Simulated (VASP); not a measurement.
AlInSb2:

```
CELL_PARAMETERS angstrom
4.50617 0.00000 0.00000
0.00000 4.50617 0.00000
0.00000 0.00000 6.34882
ATOMIC_POSITIONS crystal
Sb 0.48226 0.00382 0.77032
Sb 0.99847 0.50191 0.23346
In 0.50073 0.49354 0.50530
Al 0.99668 0.00746 0.99925
```

The cell comes from a database or a generator and needn't be the stable form of this composition.

The cell isn't the ideal one: atoms moved at random, drawn with an rms of 0.05 Å.

```yaml
Program: VASP 6.6.1
Task: relaxation of the atoms
Functional: r2SCAN
Potentials_or_basis: VASP PAW PBE potentials, release 64 (Sb, In_d, Al)
Cutoff: 520 eV
k_mesh: 6 × 6 × 4
Occupations: gaussian, width 0.05 eV
Spin: no spin polarisation
```

At the start: pressure 0.0 GPa; volume 32.23 Å³/atom.

Where does the relaxation end?

Over 14 steps the energy falls by 7.9 meV/atom; space group P-4m2 (No. 115, to 0.05 Å).

Step by step:
| step | energy change (eV) | largest force (eV/Å) | pressure (GPa) |
| --- | --- | --- | --- |
| 1 | 0.0000 | 0.6242 | 0.02 |
| 2 | -0.0272 | 0.1834 | -0.04 |
| 3 | -0.0302 | 0.0715 | -0.04 |
| 4 | -0.0302 | 0.0663 | -0.04 |
| 5 | -0.0306 | 0.0371 | -0.04 |
| 6 | -0.0307 | 0.0413 | -0.04 |
| 7 | -0.0309 | 0.0307 | -0.04 |
| 8 | -0.0312 | 0.0421 | -0.04 |
| 9 | -0.0314 | 0.0309 | -0.03 |
| 10 | -0.0316 | 0.0258 | -0.04 |
| 11 | -0.0316 | 0.0230 | -0.04 |
| 12 | -0.0317 | 0.0144 | -0.04 |
| 13 | -0.0317 | 0.0135 | -0.04 |
| 14 | -0.0317 | 0.0026 | -0.03 |

Final structure:
```
Sb In Al
1.0
     4.50617    0.00000    0.00000
     0.00000    4.50617    0.00000
     0.00000    0.00000    6.34882
Sb In Al
2 1 1
Cartesian
  2.2279 0.0073 4.8816
  4.4822 2.2610 1.4936
  2.2292 2.2603 3.1875
  4.4807 0.0079 0.0134
```

Caveat: the PAW data sets were made with another functional, which shifts forces and pressure a little.

Run time: the r2SCAN relaxation behind this (4 atoms in its input) took 24 min on one MPI rank of Intel Xeon 6975P-C (Granite Rapids). The host was shared, so the time is rough.
